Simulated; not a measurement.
Crystal: SrP2Rh2.

```xyz
5
Lattice="-1.9615 1.9615 5.9976 1.9615 -1.9615 5.9976 1.9615 1.9615 -5.9976" Properties=species:S:1:pos:R:3 pbc="T T T"
Rh    0.0000    1.9615    2.9988
Rh    1.9615    0.0000    2.9988
Sr    0.0000    0.0000    0.0000
P     0.0000    0.0000    4.2891
P     0.0000    0.0000    7.7061
```

The cell comes from a database or a generator and needn't be the stable form of this composition.

| Item | Value |
| --- | --- |
| Program | unnamed code |
| Task | single point |
| Functional | PBE |
| Potentials or basis | built-in PAW |
| Cutoff | 420 eV (not typed: the program's choice for these potentials) |
| k mesh | 10 × 10 × 10 |
| Occupations | fermi-dirac, width 0.05 eV |
| Spin | no spin polarisation |

On this cell: pressure 2.2 GPa; largest force 0.289 eV/Å; band gap on the k mesh none (metal or under the smearing width).

The same run follows on a disturbed copy (atoms moved at random, drawn with an rms of 0.05 Å):

```
CELL_PARAMETERS angstrom
-1.96146 1.96146 5.99762
1.96146 -1.96146 5.99762
1.96146 1.96146 -5.99762
ATOMIC_POSITIONS crystal
Rh 0.75644 0.24616 0.49620
Rh 0.24707 0.74887 0.48635
Sr 0.00363 0.01137 0.01001
P 0.34493 0.36466 0.99462
P 0.64106 0.63395 0.99571
```

Problem. What changes?

Solution. The energy (extrapolated to zero smearing) moves by +12.7 meV/atom; pressure 1.9 GPa; largest force 0.951 eV/Å; band gap on the k mesh none (metal or under the smearing width).

Forces on the atoms (eV/Å):
```
Rh   0.092 -0.853 -0.411
Rh   0.397  0.529 -0.513
Sr  -0.079 -0.053 -0.026
P   -0.433  0.524  0.583
P    0.022 -0.147  0.366
```

Stress tensor (GPa, compression positive):
```
 2.62  0.03 -0.92
 0.03  2.42  1.39
-0.92  1.39  0.60
```

Timing: of two timed runs behind this (PBE single point; inputs of 5 atoms), the shorter needed 8.2 s of wall time and the longer 1.9 min, on 2 threads of Intel Xeon at 2.7 GHz. Launch command: `dft run input.yaml --threads 2 --pin off --max-ram 5120MiB --backend cpu --events-out ev --progress --plain --runs-dir out`. The hosts were shared, so the times are rough. The program was a development build.
